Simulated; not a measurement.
**Two inputs for InBi**

This input was run with an electronic-structure code:

```yaml
crystal:
  lattice:
    - [4.9108192, 0.0, 0.0]
    - [0.0, 4.9108192, 0.0]
    - [0.0, 0.0, 5.22228251]
  atoms:
    - { symbol: In, position: [0.5, 0.5, 0.0] }
    - { symbol: In, position: [0.0, 0.0, 0.0] }
    - { symbol: Bi, position: [0.5, 0.0, 0.36001422] }
    - { symbol: Bi, position: [0.0, 0.5, 0.63998578] }
kpoints:
  mp_grid: { grid: [6, 6, 6] }
scf:
  occupations: { method: fermi_dirac, width: 0.05 }
hamiltonian:
  xc: pbe
  pseudopotentials: { kind: paw_fr }
  dispersion: d4
output:
  forces: true
  stress: true
  populations: true
  efg:
    quadrupole_moments_barn: { In: 0.772, Bi: -0.516 }
    contact_densities: true
  write_density: true
  write_potential: true
  elf: true
  volumetric_format: npy
magnetization:
  noncollinear: true
  spin_orbit: true
```

```sh
dft run input.yaml --threads 1 --pin off --max-ram 3072MiB --backend cpu --events-out ev --progress --plain --runs-dir out
```

It converged. Of its output the block on the nuclei alone is shown, without the SCF iterations, energies, forces and stress (one atom of each set):

```
--- PAW observables at the nuclei: V_zz in 10²¹ V/m², potentials from the cell's mean, atoms counted from 1 ---
  atom   1  In V_zz =    -0.740806   η = 0.0000   by run symmetry: allowed   C_q = -13.8285 MHz
            electrostatic potential = -7945.427589 V   contact ρ = 1135932.546086 e/Å³
  atom   3  Bi V_zz =    -1.396310   η = 0.0000   by run symmetry: allowed   C_q = +17.4215 MHz
            electrostatic potential = -17944.423741 V   contact ρ = 18138036.252350 e/Å³
```

**Question.** Can these gradients be trusted, and how do they compare with a run on standard settings?

**Answer.** As results of these settings, within the limits told below. Against the standard input the change is `hamiltonian.pseudopotentials`: {kind: paw} → {kind: paw_fr}; `magnetization`: not typed → {noncollinear: true, spin_orbit: true}; `hamiltonian.dispersion`: not typed → d4. A site carries the number of its first atom; V_zz in 10²¹ V/m².

```tsv
site	atom	V_zz standard	η standard	V_zz here	η here
In	1	-1.42	0.00	-0.74	0.00
Bi	3	-1.02	0.00	-1.40	0.00
```

The largest change of V_zz is on In, from -1.42 to -0.74. The dispersion term itself leaves the density as it is. SCF iterations: 6 and 8.

On the reference run: The largest force is 0.3 eV/Å, so the atoms aren't at the calculated equilibrium and relaxing them would move these values. The run finds no gap above 0.1 eV (a metal, or nearly one), so the gradients can move by 10 % or more with the k-mesh. Spin–orbit coupling is left out, which by the program's warning shifts gradients at and beside heavy atoms such as Bi by some per cent, and by up to a factor of two.

Cost: of two timed runs behind this (inputs of 4 atoms), the shorter needed 6.9 s of wall time and the longer 47 s, on one thread of Intel Xeon 6975P-C (Granite Rapids). The hosts were shared, and the program was a development build.
